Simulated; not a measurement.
# Ca (Fm-3m): further runs

One crystal, Ca, is run at these levels: rPW86-PBE+rVV10; tasks: single point, equation of state.

All numbers are computed with an electronic-structure code; they aren't measurements. Logs are shortened: lines on timing, memory, paths and dates and some standing lists are left out, and cuts for length are marked.

### 1 The crystal as given

The structure is cubic, space group Fm-3m (No. 225). The conventional cell has a = 5.588 Å, b = 5.588 Å, c = 5.588 Å, α = 90.00°, β = 90.00°, γ = 90.00°. Ca (site symmetry m-3m) is surrounded by 12 Ca at 3.95 Å.

### 2 Single point, rPW86-PBE+rVV10, collinear spin, ferromagnetic start, 41.01 Å³/atom (volume scaled by 0.94)

Input file input.yaml:

```yaml
crystal:
  lattice:
    - [0.0, 2.737159505, 2.737159505]
    - [2.737159505, 0.0, 2.737159505]
    - [2.737159505, 2.737159505, 0.0]
  atoms:
    - { symbol: Ca, spin: 0.5, position_ang: [0.0, 0.0, 0.0] }
hamiltonian:
  xc: { exchange: rpw86, correlation: pbe }
  pseudopotentials: { kind: paw }
  dispersion: rvv10
magnetization:
  spin_polarized: true
kpoints:
  mp_grid: { grid: [8, 8, 8] }
scf:
  occupations: { method: fermi_dirac, width: 0.05 }
output:
  forces: true
  stress: true
  eigenvalues: true
```

Potentials or basis: built-in PAW.

The run is started by

```sh
dft run input.yaml --threads 1 --pin off --max-ram 2560MiB --backend cpu --events-out ev --progress --plain --runs-dir out
```

The program printed:

```text
Warning: RAYON_NUM_THREADS=1 ignored (pool sized by the plan → 1); use --threads N
Engine: dft, x86_64-unknown-linux-gnu
Pseudopotentials: kind: paw
Pseudopotential: Ca, paw, valence charge 10, recommended cutoff 420 eV (normal), Ca.paw
Functional definition: unnamed
  exchange = rpw86_x
  correlation = pbe_c + rvv10(6.3, 0.0093)
Crystal: 1 atoms, lattice volume = 41.014 Å³
Basis set: ecut = 420 eV, 821 PW (Γ), exchange–correlation on 60×60×60 points (8 copies of the dense FFT grid, shifted against one another)
Bands: 10, of which v1, the nominal top of the filled ones, is band 5 counted from 1 (4 counted from 0)
Symmetry: 48 space group operations
Space group: Fm-3m (ITA 225), of the structure as read, at distance tolerance 3.4e-5 Å
Magnetic group: BNS 225.116 (UNI 1618), of the structure as read, at distance tolerance 3.4e-5 Å
k-points: 29 of 512
Non-local potential: Ca, projectors of the file, l = 0: 3, l = 1: 2, l = 2: 2
PAW form: soft (Blöchl's): semilocal exchange-correlation on the pseudo side does not see the compensation charge
rVV10 density: all electrons in the spheres
PAW frozen core: Ca, regenerated for the run's functional, and the local potential with it (the file was generated under x = pbe(κ = 0.804, μ = 0.2195149727645171), c = pbe(β = 0.06672455060314922))
PAW one-centre angular grid: Ca, 110 points (default); XC on 96 Gauss nodes
Initial density: superposition of atomic densities (chi_scale 0.1, normalization cell)
Starting moments: Σ|m| = 0.5 μB on 1 of 1 site
Initial wavefunctions: pseudopotential atomic-orbital guess
Functional: x = rpw86, c = pbe(β = 0.06672455060314922) + rvv10(b = 6.3, C = 0.0093)
iter 1 solved again at ethr=1.69e-4 eV; its pass at ethr=3.10e-3 eV (dr2=1.69e-2 eV) is discarded
SCF iter   1: F=—  HF=-1833.851411 eV  |F-HF|=—  |Δ(HF+E_count)|=         —  Δρ=1.89e-2 (↑1.62e-2 ↓1.89e-2)  dr2=1.71e-2  dr2_m=1.13e-1  M=0.113 μB ∫|m|=0.113 μB  β_m=0.30  ethr=1.69e-4  ⟨swp⟩=1.0  Hψ=5621  notcnv=0
preconditioner: auto → none  [metal: Δε(μ)=0.025 eV  Ē_g=3.908 eV  σ=0.050 eV  W_gap=0.13  n_scr=8 (ndim 8)  ℏωp=8.2 eV  f_vac=0.000  D(μ)=1.27/eV (n_scr^D=14)  sad-step TF]
SCF iter   2: F=—  HF=-1833.874456 eV  |F-HF|=—  |Δ(HF+E_count)|=   2.30e-2  Δρ=1.34e-2 (↑1.18e-2 ↓1.34e-2)  dr2=1.07e-2  dr2_m=5.78e-2  M=0.102 μB ∫|m|=0.102 μB  β_m=0.30  ethr=1.69e-4  ⟨swp⟩=2.2  Hψ=872  notcnv=0
SCF iter   3: F=—  HF=-1833.886753 eV  |F-HF|=—  |Δ(HF+E_count)|=   1.23e-2  Δρ=9.27e-3 (↑9.27e-3 ↓8.59e-3)  dr2=7.25e-4  dr2_m=2.99e-2  M=0.089 μB ∫|m|=0.089 μB  β_m=0.30  ethr=1.07e-4  ⟨swp⟩=2.6  Hψ=1081  notcnv=0
SCF iter   4: F=—  HF=-1833.892375 eV  |F-HF|=—  |Δ(HF+E_count)|=   5.62e-3  Δρ=6.41e-3 (↑6.41e-3 ↓6.38e-3)  dr2=3.75e-5  dr2_m=1.54e-2  M=0.080 μB ∫|m|=0.080 μB  β_m=0.30  ethr=7.25e-6  ⟨swp⟩=1.5  Hψ=841  notcnv=0
SCF iter   5: F=—  HF=-1833.895417 eV  |F-HF|=—  |Δ(HF+E_count)|=   3.04e-3  Δρ=4.62e-3 (↑4.57e-3 ↓4.62e-3)  dr2=6.68e-6  dr2_m=7.94e-3  M=0.073 μB ∫|m|=0.073 μB  β_m=0.30  ethr=3.75e-7  ⟨swp⟩=2.1  Hψ=882  notcnv=0
SCF iter   6: F=—  HF=-1833.897005 eV  |F-HF|=—  |Δ(HF+E_count)|=   1.59e-3  Δρ=3.31e-3 (↑3.31e-3 ↓3.31e-3)  dr2=8.03e-8  dr2_m=4.11e-3  M=0.067 μB ∫|m|=0.067 μB  β_m=0.30  ethr=1.00e-9  ⟨swp⟩=4.3  Hψ=3417  notcnv=0
SCF iter   7: F=—  HF=-1833.897843 eV  |F-HF|=—  |Δ(HF+E_count)|=   8.39e-4  Δρ=2.39e-3 (↑2.39e-3 ↓2.39e-3)  dr2=2.92e-8  dr2_m=2.14e-3  M=0.062 μB ∫|m|=0.062 μB  β_m=0.30  ethr=8.03e-10  ⟨swp⟩=6.8  Hψ=3068  notcnv=0
Mixer restart at iter 7: flushing history
spin-set hold released at iteration 7 (site moments contracting): the magnetisation degrees of freedom join the quasi-Newton model from the next iteration; the mixer history was flushed
SCF iter   8: F=—  HF=-1833.898292 eV  |F-HF|=—  |Δ(HF+E_count)|=   4.48e-4  Δρ=1.73e-3 (↑1.73e-3 ↓1.73e-3)  dr2=1.93e-8  dr2_m=1.12e-3  M=0.058 μB ∫|m|=0.058 μB  β_m=0.65  ethr=2.92e-10  ⟨swp⟩=5.9  Hψ=2842  notcnv=0
SCF iter   9: F=—  HF=-1833.898870 eV  |F-HF|=—  |Δ(HF+E_count)|=   5.78e-4  Δρ=1.28e-4 (↑1.28e-4 ↓1.28e-4)  dr2=3.99e-9  dr2_m=6.17e-6  M=0.041 μB ∫|m|=0.041 μB  β_m=0.82  ethr=1.93e-10  ⟨swp⟩=7.0  Hψ=3269  notcnv=0
SCF iter  10: F=—  HF=-1833.898920 eV  |F-HF|=—  |Δ(HF+E_count)|=   5.00e-5  Δρ=1.05e-4 (↑1.04e-4 ↓1.05e-4)  dr2=1.75e-9  dr2_m=4.12e-6  M=0.034 μB ∫|m|=0.034 μB  β_m=0.91  ethr=3.99e-11  ⟨swp⟩=6.7  Hψ=2890  notcnv=0
SCF iter  11: F=—  HF=-1833.899023 eV  |F-HF|=—  |Δ(HF+E_count)|=   1.03e-4  Δρ=3.59e-5 (↑3.59e-5 ↓3.48e-5)  dr2=2.64e-9  dr2_m=4.69e-7  M=0.012 μB ∫|m|=0.012 μB  β_m=0.96  ethr=1.75e-11  ⟨swp⟩=8.2  Hψ=3326  notcnv=0
SCF iter  12: F=—  HF=-1833.899038 eV  |F-HF|=—  |Δ(HF+E_count)|=   1.52e-5  Δρ=5.75e-6 (↑5.75e-6 ↓5.34e-6)  dr2=1.79e-9  dr2_m=1.11e-8  M=0.000 μB ∫|m|=0.000 μB  β_m=0.98  ethr=1.75e-11  ⟨swp⟩=7.7  Hψ=3250  notcnv=0
SCF iter  13: F=—  HF=-1833.899038 eV  |F-HF|=—  |Δ(HF+E_count)|=   1.68e-7  Δρ=1.85e-6 (↑1.85e-6 ↓1.71e-6)  dr2=2.20e-9  dr2_m=6.49e-10  M=-0.000 μB ∫|m|=0.000 μB  β_m=0.87  ethr=1.75e-11  ⟨swp⟩=5.1  Hψ=2504  notcnv=0
SCF iter  14: F=—  HF=-1833.899038 eV  |F-HF|=—  |Δ(HF+E_count)|=   8.02e-9  Δρ=6.57e-7 (↑5.41e-7 ↓6.57e-7)  dr2=8.87e-11  dr2_m=1.13e-10  M=-0.000 μB ∫|m|=0.000 μB  β_m=0.88  ethr=1.75e-11  ⟨swp⟩=3.1  Hψ=1343  notcnv=0
SCF iter  15: F=-1833.899038 eV  HF=-1833.899038 eV  |F-HF|=1.14e-11  |Δ(HF+E_count)|=   2.55e-9  Δρ=7.18e-8 (↑5.04e-8 ↓7.18e-8)  dr2=2.52e-13  dr2_m=1.32e-12  M=-0.000 μB ∫|m|=0.000 μB  ethr=1.00e-12  ⟨swp⟩=3.1  Hψ=1173  notcnv=0
SCF 1 converged in 15 iterations: F = -1833.899038 eV  dr2 = 2.52e-13
WARN: the starting moments were not kept: the SCF closed with an absolute magnetisation of 1.2e-5 μB, where they sum to 0.5 μB in size (1 site). That is at most 0.1 of that sum. Measured as dr2_m measures the in/out step, that magnetisation stands 1.1e-11 eV from none, at or under the dr2_threshold of 1.0e-7 eV: it is no larger than a step whose dr2_m would equal this threshold. The system may hold no moment; this SCF shows only that its start led to no more than that. To try another start: raise the starting moments (crystal.atoms[].spin, magnetization.per_species, magnetization.initial_magnetization, or on a non-collinear deck that types none of these the spinor_matrix: blocks that start its atoms; where the total moment is fixed, keep their sum and leave initial_magnetization as it is; typed ones take the place of any that the run laid by itself, positive ones on a crystal's lanthanoids without a Hubbard term where scf.initial_density.shell_occupations: [] is typed) or, if the notice of its spin-set hold's release reads "site moments contracting" or "site moments show no strong build", lengthen the hold (scf.mixing.spin_hold: { on: { confirm: 4 } }). Each may lead to a state that holds a moment. A second SCF, from the converged charge density, with the starting moments and any scf.initial_density.shell_occupations laid on it anew, would have followed, and was not run: the deck does not ask for one (magnetization.retry_lost_moments is false, the default). To let it run, set magnetization.retry_lost_moments: true and run the deck again, where that key's refused combinations let it; where memory then withholds it, that run's warning says so.
SCF converged after 15 iterations
Magnetization: -0.0000 μB (5.0000 up, 5.0000 down)
Absolute magnetization: 0.0000 μB (∫|ρ↑−ρ↓|, with the PAW one-centre terms)
Spin contamination: 0.0000 ħ² per cell (⟨S²⟩ above its minimum at these occupations)
Per-site moments (μB) at R_I (Å): [(-5.586217012904996e-6, 1.596757838919139)]
Free energy (F): -1833.899038 eV
Harris-Foulkes:  -1833.899038 eV  (|F-HF|=1.14e-11)
Internal energy: -1833.887888 eV  (E = F + TS)
E sigma→0 (E₀):  -1833.893463 eV
Entropy (-TS):   -0.011150 eV (-11.150 meV/atom)
Fermi energy:    5.044602 eV
--- Per-component energies (eV) ---
  E_band       = -173.070914
  E_kinetic    = 275.569318
  E_local      = -839.312739  (includes V_loc(G=0)·N_el)
  E_nonlocal   = 63.290382
  E_hartree    = 280.893042
  E_xc         = -135.606327
  E_vxc        = -170.078463  (∫ρ·V_xc dr)
  E_paw        = -875.691416  (= ΣΔE_a)
  E_vpaw       = -64.325498  (= ΣTr[D̂ρ^β])
  E_aug_tail   = -0.000006  (compensation charges beyond the density's cutoff)
  E_ewald      = -603.000924
  E_core_change = -0.029219  (= ΣΔE_core)
  E_smearing   = -0.011150  (= −TS)
  E_closure    = -0.000000  (closes the sum)
  Σ components = -1833.899038   (vs F -1833.899038, Δ=0.00e0)
--- Forces (eV/Å), atoms counted from 1 ---
  atom   1  Ca     0.00000000     0.00000000    -0.00000000
  max |Σ_I F_I| component: 7.19e-33 eV/Å
--- Stress (GPa, compression-positive) ---
       -0.182690      -0.000000       0.000000
       -0.000000      -0.182690       0.000000
       -0.000000       0.000000      -0.182690
  P = ⅓ Tr σ = -0.1827 GPa (-1.827 kbar)
--- Band table (eV; the first three rows and the last of 58) ---
  k-point 0 ↑: bands = ["-36.8539", "-17.7458", "-17.7458", "-17.7458", "0.9963", "7.4176", "7.4176", "7.4176", "8.5222", "8.5222"]
  k-point 1 ↑: bands = ["-36.8516", "-17.7690", "-17.7489", "-17.7489", "1.2687", "7.1379", "7.5113", "7.5113", "8.4476", "8.4476"]
  k-point 2 ↑: bands = ["-36.8461", "-17.8243", "-17.7565", "-17.7565", "2.0407", "6.4916", "7.5567", "7.5567", "8.5337", "8.5337"]
  k-point 28 ↓: bands = ["-36.8331", "-17.8475", "-17.8475", "-17.8040", "5.2560", "5.7835", "5.7835", "7.6654", "9.4291", "10.4289"]
```

Run time: 2.9 s. Hardware: 1 thread of Intel Xeon 6975P-C (Granite Rapids), shared host; peak memory 0.36 GiB.

What came out:

| Property | Result |
| --- | --- |
| Free energy | -1833.8990 eV |
| Pressure | -0.2 GPa |
| Band gap on the k mesh | none (metal or under the smearing width) |
| Net moment | 0.00 μB per cell |
| Absolute moment | 0.00 μB per cell |

Caveat: pairwise dispersion overbinds metals, which lowers pressure and volume; the PAW data sets come from PBE, with cores solved anew for the run's functional, which leaves a small shift of forces and pressure; the starting moments weren't kept.

### 3 Single point, rPW86-PBE+rVV10, collinear spin, ferromagnetic start, 41.89 Å³/atom (volume scaled by 0.96)

input.yaml, as its differences from that of step 2:

```diff
@@ -2,5 +2,5 @@
   lattice:
-    - [0.0, 2.737159505, 2.737159505]
-    - [2.737159505, 0.0, 2.737159505]
-    - [2.737159505, 2.737159505, 0.0]
+    - [0.0, 2.7564359112, 2.7564359112]
+    - [2.7564359112, 0.0, 2.7564359112]
+    - [2.7564359112, 2.7564359112, 0.0]
   atoms:
```

Potentials or basis: built-in PAW.

The run is started by

```sh
dft run input.yaml --threads 1 --pin off --max-ram 2560MiB --backend cpu --events-out ev --progress --plain --runs-dir out
```

It took 3.3 s on 1 thread of Intel Xeon 6975P-C (Granite Rapids), shared host; peak memory 0.36 GiB.

It converged, with:

```
Free energy            : -1833.8970 eV
Pressure               : -0.5 GPa
Band gap on the k mesh : none (metal or under the smearing width)
Net moment             : 0.00 μB per cell
Absolute moment        : 0.00 μB per cell
```

Caveat: pairwise dispersion overbinds metals, which lowers pressure and volume; the PAW data sets come from PBE, with cores solved anew for the run's functional, which leaves a small shift of forces and pressure; the starting moments weren't kept.

### 4 Single point, rPW86-PBE+rVV10, collinear spin, ferromagnetic start, 42.76 Å³/atom (volume scaled by 0.98)

input.yaml, as its differences from that of step 3:

```diff
@@ -2,5 +2,5 @@
   lattice:
-    - [0.0, 2.7564359112, 2.7564359112]
-    - [2.7564359112, 0.0, 2.7564359112]
-    - [2.7564359112, 2.7564359112, 0.0]
+    - [0.0, 2.7754464148, 2.7754464148]
+    - [2.7754464148, 0.0, 2.7754464148]
+    - [2.7754464148, 2.7754464148, 0.0]
   atoms:
```

The run is started by

```sh
dft run input.yaml --threads 1 --pin off --max-ram 2560MiB --backend cpu --events-out ev --progress --plain --runs-dir out
```

Run time: 4.8 s. Hardware: 1 thread of Intel Xeon 6975P-C (Granite Rapids), shared host; peak memory 0.36 GiB.

Results (log left out):

```
Free energy            : -1833.8932 eV
Pressure               : -0.9 GPa
Band gap on the k mesh : none (metal or under the smearing width)
Net moment             : 0.00 μB per cell
Absolute moment        : 0.00 μB per cell
```

Caveat: pairwise dispersion overbinds metals, which lowers pressure and volume; the PAW data sets come from PBE, with cores solved anew for the run's functional, which leaves a small shift of forces and pressure; the starting moments weren't kept.

### 5 Single point, rPW86-PBE+rVV10, collinear spin, ferromagnetic start, 43.63 Å³/atom

input.yaml, as its differences from that of step 4:

```diff
@@ -2,5 +2,5 @@
   lattice:
-    - [0.0, 2.7754464148, 2.7754464148]
-    - [2.7754464148, 0.0, 2.7754464148]
-    - [2.7754464148, 2.7754464148, 0.0]
+    - [0.0, 2.7942, 2.7942]
+    - [2.7942, 0.0, 2.7942]
+    - [2.7942, 2.7942, 0.0]
   atoms:
```

The run is started by

```sh
dft run input.yaml --threads 1 --pin off --max-ram 2560MiB --backend cpu --events-out ev --progress --plain --runs-dir out
```

It took 3.7 s on 1 thread of Intel Xeon 6975P-C (Granite Rapids), shared host; peak memory 0.36 GiB.

The run converged. Its results:

* Free energy: -1833.8876 eV
* Pressure: -1.2 GPa
* Band gap on the k mesh: none (metal or under the smearing width)
* Net moment: 0.00 μB per cell
* Absolute moment: 0.00 μB per cell

Caveat: pairwise dispersion overbinds metals, which lowers pressure and volume; the PAW data sets come from PBE, with cores solved anew for the run's functional, which leaves a small shift of forces and pressure; the starting moments weren't kept.

### 6 Single point, rPW86-PBE+rVV10, collinear spin, ferromagnetic start, 44.50 Å³/atom (volume scaled by 1.02)

input.yaml, as its differences from that of step 5:

```diff
@@ -2,5 +2,5 @@
   lattice:
-    - [0.0, 2.7942, 2.7942]
-    - [2.7942, 0.0, 2.7942]
-    - [2.7942, 2.7942, 0.0]
+    - [0.0, 2.8127051751, 2.8127051751]
+    - [2.8127051751, 0.0, 2.8127051751]
+    - [2.8127051751, 2.8127051751, 0.0]
   atoms:
@@ -21 +21,5 @@
   eigenvalues: true
+  write_density: true
+  write_potential: true
+  elf: true
+  volumetric_format: npy
```

Potentials or basis: built-in PAW.

The run is started by

```sh
dft run input.yaml --threads 1 --pin off --max-ram 2560MiB --backend cpu --events-out ev --progress --plain --runs-dir out
```

Wall time 3.4 s (1 thread of Intel Xeon 6975P-C (Granite Rapids), shared host); peak memory 0.37 GiB.

Results (log left out):

```yaml
Free_energy: -1833.8804 eV
Pressure: -1.5 GPa
Band_gap_on_the_k_mesh: none (metal or under the smearing width)
Net_moment: 0.00 μB per cell
Absolute_moment: 0.00 μB per cell
```

Caveat: pairwise dispersion overbinds metals, which lowers pressure and volume; the PAW data sets come from PBE, with cores solved anew for the run's functional, which leaves a small shift of forces and pressure; the starting moments weren't kept.

### 7 Single point, rPW86-PBE+rVV10, collinear spin, ferromagnetic start, 45.38 Å³/atom (volume scaled by 1.04)

input.yaml, as its differences from that of step 6:

```diff
@@ -2,5 +2,5 @@
   lattice:
-    - [0.0, 2.8127051751, 2.8127051751]
-    - [2.8127051751, 0.0, 2.8127051751]
-    - [2.8127051751, 2.8127051751, 0.0]
+    - [0.0, 2.8309700062, 2.8309700062]
+    - [2.8309700062, 0.0, 2.8309700062]
+    - [2.8309700062, 2.8309700062, 0.0]
   atoms:
@@ -21,5 +21 @@
   eigenvalues: true
-  write_density: true
-  write_potential: true
-  elf: true
-  volumetric_format: npy
```

The run is started by

```sh
dft run input.yaml --threads 1 --pin off --max-ram 2560MiB --backend cpu --events-out ev --progress --plain --runs-dir out
```

Wall time 3 s (1 thread of Intel Xeon 6975P-C (Granite Rapids), shared host); peak memory 0.37 GiB.

It converged, with:

```
Free energy            : -1833.8718 eV
Pressure               : -1.7 GPa
Band gap on the k mesh : none (metal or under the smearing width)
Net moment             : 0.00 μB per cell
Absolute moment        : 0.00 μB per cell
```

Caveat: pairwise dispersion overbinds metals, which lowers pressure and volume; the PAW data sets come from PBE, with cores solved anew for the run's functional, which leaves a small shift of forces and pressure; the starting moments weren't kept.

### 8 Single point, rPW86-PBE+rVV10, collinear spin, ferromagnetic start, 46.25 Å³/atom (volume scaled by 1.06)

input.yaml, as its differences from that of step 7:

```diff
@@ -2,5 +2,5 @@
   lattice:
-    - [0.0, 2.8309700062, 2.8309700062]
-    - [2.8309700062, 0.0, 2.8309700062]
-    - [2.8309700062, 2.8309700062, 0.0]
+    - [0.0, 2.8490021484, 2.8490021484]
+    - [2.8490021484, 0.0, 2.8490021484]
+    - [2.8490021484, 2.8490021484, 0.0]
   atoms:
```

The run is started by

```sh
dft run input.yaml --threads 1 --pin off --max-ram 2560MiB --backend cpu --events-out ev --progress --plain --runs-dir out
```

Run time: 3.4 s. Hardware: 1 thread of Intel Xeon 6975P-C (Granite Rapids), shared host; peak memory 0.35 GiB.

It converged, with:

```
Free energy            : -1833.8619 eV
Pressure               : -1.9 GPa
Band gap on the k mesh : none (metal or under the smearing width)
Net moment             : 0.00 μB per cell
Absolute moment        : 0.00 μB per cell
```

Caveat: pairwise dispersion overbinds metals, which lowers pressure and volume; the PAW data sets come from PBE, with cores solved anew for the run's functional, which leaves a small shift of forces and pressure; the starting moments weren't kept.

### 9 Equation of state, rPW86-PBE+rVV10, collinear spin, ferromagnetic start

Potentials or basis: built-in PAW.

No new run: the results of the series are fitted here.

Results:

- Equilibrium volume: 40.60 Å³/atom (rough: see the caveat)
- Bulk modulus: 18.4 GPa (rough)

Energy against volume, from the lowest point:
| volume (Å³/atom) | energy (meV/atom) |
| --- | --- |
| 41.014 | 0.00 |
| 41.886 | 2.00 |
| 42.759 | 5.89 |
| 43.632 | 11.47 |
| 44.504 | 18.65 |
| 45.377 | 27.24 |
| 46.250 | 37.13 |

Caveat: the potentials were made for another functional, which shifts forces and pressure; the minimum lies near or beyond the end of the volumes run.
